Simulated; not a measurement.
**LiCa$_{4}$B$_{3}$N$_{6}$ from PBE to r2SCAN**

```
CELL_PARAMETERS angstrom
-3.57476 3.57476 3.57476
3.57476 -3.57476 3.57476
3.57476 3.57476 -3.57476
ATOMIC_POSITIONS crystal
B 0.00000 0.50000 0.50000
B 0.50000 0.00000 0.50000
B 0.50000 0.50000 0.00000
Li 0.00000 0.00000 0.00000
Ca 0.50000 0.50000 0.50000
Ca 0.50000 0.00000 0.00000
Ca 0.00000 0.00000 0.50000
Ca 0.00000 0.50000 0.00000
N 0.00000 0.31300 0.31300
N 0.31300 0.00000 0.31300
N 0.00000 0.68700 0.68700
N 0.68700 0.00000 0.68700
N 0.31300 0.31300 0.00000
N 0.68700 0.68700 0.00000
```

First run. Computed with plane-wave PAW DFT: PBE, 420 eV cutoff, 5×5×5 Γ-centred mesh, fermi-dirac occupations of width 0.100 eV. Spin: none.

Second run. All energies were calculated with an electronic-structure code (r2SCAN; 500 eV; 5×5×5 Γ-centred mesh; tetrahedron occupations). Spin: none. Both are single points on the same atoms.

Q: How do the results differ?

A: The two runs give:

```json
{"quantity": "gap over mesh and path (eV)", "PBE": "2.19", "r2SCAN": "2.65"}
{"quantity": "pressure (GPa)", "PBE": "-0.3", "r2SCAN": "-2.5"}
{"quantity": "formation energy (eV/atom)", "PBE": "-1.144", "r2SCAN": "-1.341"}
{"quantity": "largest force (eV/Å)", "PBE": "0.33", "r2SCAN": "0.08"}
{"quantity": "Bader charge of B (e)", "PBE": "+2.00", "r2SCAN": "+2.09"}
{"quantity": "Bader charge of Li (e)", "PBE": "+0.89", "r2SCAN": "+0.90"}
{"quantity": "Bader charge of Ca (e)", "PBE": "+1.50", "r2SCAN": "+1.55"}
{"quantity": "Bader charge of N (e)", "PBE": "-2.15", "r2SCAN": "-2.23"}
```

The gap opens by 0.46 eV. The second level makes the bonding more ionic: B goes from +2.00 to +2.09 e. At this fixed cell the pressure falls by 2.3 GPa, so the second level wants a smaller volume than the first.

Origin of the cell: a database entry at a slightly scaled volume.

Caveats: second run, empty levels are not fully converged; second run, forces and stress under tetrahedra may miss the slope of the energy; the cell is not relaxed; formation energies are at zero smearing against the elements' usual phases under the same functional, gases as free molecules; pressure is positive in compression.

Of two timed runs behind this (inputs of 14 atoms), the shorter took 1.9 min of wall time and the longer 2.9 min, on one thread of Intel Xeon Platinum 8488C (Sapphire Rapids), where recorded. Launch command of the longer: `dft run input.yaml --threads 1 --pin off --max-ram 2560MiB --backend cpu --events-out ev --progress --plain --runs-dir out`. Some hosts were shared with other jobs. The program was a development build.
